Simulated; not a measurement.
## Ca2Si with phosphorus replacing Si: Gradients around a point defect

Defect: phosphorus replacing Si, cell charge +1, 24 atoms; a supercell of Ca2Si (space group Pnma) built from a Materials Project structure (computed, not necessarily an observed phase), with the ions relaxed around the defect (PBE).

Space group Cm (No. 8); a = 15.2109, b = 9.6643, c = 11.7999 Å, β = 130.13°.

| site | Wyckoff | site symmetry | x | y | z |
| --- | --- | --- | --- | --- | --- |
| Ca1 | 4b | 1 | 0.9125 | 0.2506 | 0.9246 |
| Ca3 | 2a | m | 0.8324 | 0.5000 | 0.0795 |
| Ca4 | 2a | m | 0.3373 | 0.5000 | 0.0735 |
| Ca5 | 4b | 1 | 0.4901 | 0.2495 | 0.5739 |
| Ca7 | 2a | m | 0.2653 | 0.5000 | 0.4284 |
| Ca8 | 2a | m | 0.7633 | 0.5000 | 0.4237 |
| Ca9 | 2a | m | 0.0265 | 0.0000 | 0.8222 |
| Ca10 | 2a | m | 0.0272 | 0.5000 | 0.8285 |
| Ca11 | 4b | 1 | 0.2182 | 0.2587 | 0.1735 |
| Ca13 | 2a | m | 0.7047 | 0.0000 | 0.6752 |
| Ca14 | 2a | m | 0.7035 | 0.5000 | 0.6760 |
| Ca15 | 4b | 1 | 0.5478 | 0.2514 | 0.3206 |
| P | 2a | m | 0.4513 | 0.0000 | 0.4025 |
| Si18 | 2a | m | 0.4462 | 0.5000 | 0.3936 |
| Si19 | 4b | 1 | 0.8035 | 0.2506 | 0.6029 |
| Si21 | 2a | m | 0.0479 | 0.5000 | 0.1093 |
| Si22 | 2a | m | 0.5544 | 0.5000 | 0.1058 |
| Si23 | 4b | 1 | 0.6978 | 0.2487 | 0.8954 |

One atom of each set is listed; the run and its k-mesh use a cell of 24 atoms with edges of 10.23, 11.80, 9.01 Å.

All values are calculated (DFT, PBE, plane waves and PAW, scalar-relativistic, 420 eV cutoff, Γ-centred 3×3×3 k-points, Fermi–Dirac smearing 0.01 eV, cell charge +1), not measured.

V_zz is the principal component of the electric field gradient with the largest magnitude, η = (V_xx − V_yy)/V_zz and C_Q = eQV_zz/h.

Moments used: Q(43Ca) = -40.80 mb. A dash for C_Q marks nuclei without such a moment.

The last gradient column comes from a run on the pure host: its own cell of 12 atoms at the same lattice, PBE, 4×6×3 k-points, ions relaxed with PBE. Small differences can come from the two k-meshes.

**Question.** What gradients do the nuclei at and around the defect feel?

**Answer.** The run is not spin-polarised.

```
site  atoms alike  distance (Å)  V_zz (10²¹ V/m²)     η  C_Q (MHz)  V_zz (η) in the pure host
   P            1          0.00             -0.54  0.05          –             Si 0.47 (0.57)
 Ca5            2          2.95              0.96  0.83     -0.944                1.25 (0.02)
 Ca3            1          2.99              1.16  0.14      -1.15                1.25 (0.02)
 Ca8            1          3.03              1.76  0.07      -1.73                1.25 (0.02)
Ca13            1          3.04              1.28  0.12      -1.27                0.94 (0.49)
Ca15            2          3.29             -1.07  0.42       1.06                0.94 (0.49)
Ca11            2          3.71              1.62  0.39      -1.60                0.94 (0.49)
Si21            1          4.55              0.68  0.24          –                0.47 (0.57)
Si23            2          5.05              0.60  0.55          –                0.47 (0.57)
 Ca1            2          5.80              1.08  0.28      -1.06                1.25 (0.02)
```

The nearest sites are listed, then the nearest (where missing) and the farthest of each element, and those where the tensor moves most: 10 of 18 sites, with |V_zz| up to 1.35 on the others.

Against the pure host, among the host's own atoms, the gradient tensor moves most on Ca11 at 3.71 Å, by 1.26 along its most changed direction (V_zz from 0.94 to 1.62); on Ca1, the farthest listed (5.80 Å), it moves by 0.25. On Ca15 the largest value lies along another axis than in the host, so the two V_zz can't be compared directly.

The impurity has 9 Ca at 2.95–3.71 Å.

The defect repeats with the cell of 24 atoms, so it feels its images. Si23 and Ca1 lie about as near to a second image as to the first, so V_zz and η there (zeros too) aren't those beside a lone defect. The relaxation keeps the site symmetry m of the start, so the impurity can move only within its mirror plane; a start off the site could end lower. A uniform background compensates the cell's charge. With a gap of 0.4 eV on this mesh, small gradients can still move by 0.1 × 10²¹ V/m² or more as the k-mesh gets denser.

Of two timed runs behind this (inputs of 12 to 24 atoms), the shorter took 68 s of wall time and the longer 3.7 min, on one thread of Arm Neoverse V2 or Intel Xeon at 2.6 GHz (Ice Lake). Launch command: `dft run input.yaml --threads 1 --pin off --max-ram 3072MiB --backend cpu --events-out ev --progress --plain --runs-dir out`. The machines were shared with other jobs. The program was a development build.
